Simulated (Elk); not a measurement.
Cl:

```
CELL_PARAMETERS angstrom
3.14500 -2.25000 0.00000
3.14500 2.25000 0.00000
0.00000 0.00000 8.21000
ATOMIC_POSITIONS crystal
Cl 0.37000 0.63000 0.40000
Cl 0.13000 0.87000 0.90000
Cl 0.63000 0.37000 0.60000
Cl 0.87000 0.13000 0.10000
```

Base run:

```yaml
Program: Elk 11.2.3 (patched build)
Functional: TB-mBJ
Potentials_or_basis: APW+lo
rgkmax: 8
k_mesh: 7 × 7 × 4
Occupations: fermi-dirac, width 0.05 eV
Spin: no spin polarisation
```

Its results: band gap on the k mesh 3.88 eV, indirect (least direct gap 3.93 eV).

Q: The run is repeated on the same cell with these changes: functional from TB-mBJ to PBEsol. What comes out?

A: Band gap on the k mesh 2.42 eV, indirect (least direct gap 2.47 eV).

Caveats: some core charge leaks from the spheres; this is a model potential without an energy functional, so only levels have meaning (some runs).

Wall-clock times with 4 atoms in the input: PBEsol band structure, 3.6 min; TB-mBJ band structure, 7 min. They ran on 8 threads of Intel Xeon at 2.5 GHz (Skylake/Cascade Lake). Each time covers all that its run computed. The hosts were shared with other jobs.
